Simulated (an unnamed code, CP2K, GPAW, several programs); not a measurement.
**What each method gives for BaSnF6 (R-3)**

BaSnF6 (R-3) from a database of computed structures, relaxed with r2SCAN in the unnamed code, was computed with several methods. Space group R-3 (No. 148), trigonal; a = 7.407 Å, c = 7.383 Å in the conventional setting, 14.62 Å³ an atom. Ba has 12 F at 2.80–2.92 Å; Sn has 6 F at 1.97 Å; F has 1 Sn at 1.97 Å and 2 Ba at 2.80–2.92 Å. (Simulation; spin polarisation is off.)

```
CELL_PARAMETERS angstrom
3.70346 2.13820 2.46109
-3.70346 2.13820 2.46109
0.00000 -4.27639 2.46109
ATOMIC_POSITIONS crystal
Ba 0.00000 0.00000 0.00000
Sn 0.50000 0.50000 0.50000
F 0.26738 0.16671 0.56895
F 0.56895 0.26738 0.16671
F 0.83329 0.43105 0.73262
F 0.43105 0.73262 0.83329
F 0.73262 0.83329 0.43105
F 0.16671 0.56895 0.26738
```

Gaps and times are for a single point on this cell; volume and bulk modulus come from each method's own relaxation or energy curve at fixed shape, which is too stiff where a cell has free coordinates or axes. Times are rough, from shared hosts (Arm Neoverse V2), and each method has its own mesh and cell size. A double dagger marks a value from a curve with shape and coordinates held. Gaps from k meshes are read at a limited set of points (mesh, symmetry points, PBE's band edges), so each method's own least gap may be somewhat smaller. Minimal bases can be far off for gaps. GLLB-SC's gap includes the derivative discontinuity. d marks a direct gap, i an indirect one (no mark: not told apart), a dash a value that wasn't computed or didn't pass its checks.

```
                          method              kind  gap (eV)  own volume (Å³/atom)  bulk modulus (GPa)  atoms computed  processor time
light PBE (260 eV, its own mesh)  light plane-wave    5.58 i                     –                   –               8           1.4 s
                             PBE         semilocal    5.54 d                 15.74                 87‡               8            12 s
                  PBE/SZV (CP2K)       small basis    4.10 d                     –                   –               8
                          r2SCAN         semilocal    6.38 d                 14.62                107‡               8            25 s
                 PBE/DZVP (CP2K)       small basis    5.39 d                15.61‡                 83‡               8
                  GLLB-SC (GPAW)   model potential      9.66                     –                   –               8
```

Against r2SCAN (6.38 eV) the nearest gap at the points sampled is that of light PBE (260 eV, its own mesh) (-0.80 eV) and the farthest that of GLLB-SC (GPAW) (+3.28 eV). r2SCAN is only a yardstick of convenience: semilocal gaps usually lie below measured ones, which GLLB-SC and hybrids aim to mend.

Volumes against r2SCAN's: PBE +7.7 %.

The runs are scalar-relativistic, without spin-orbit coupling.
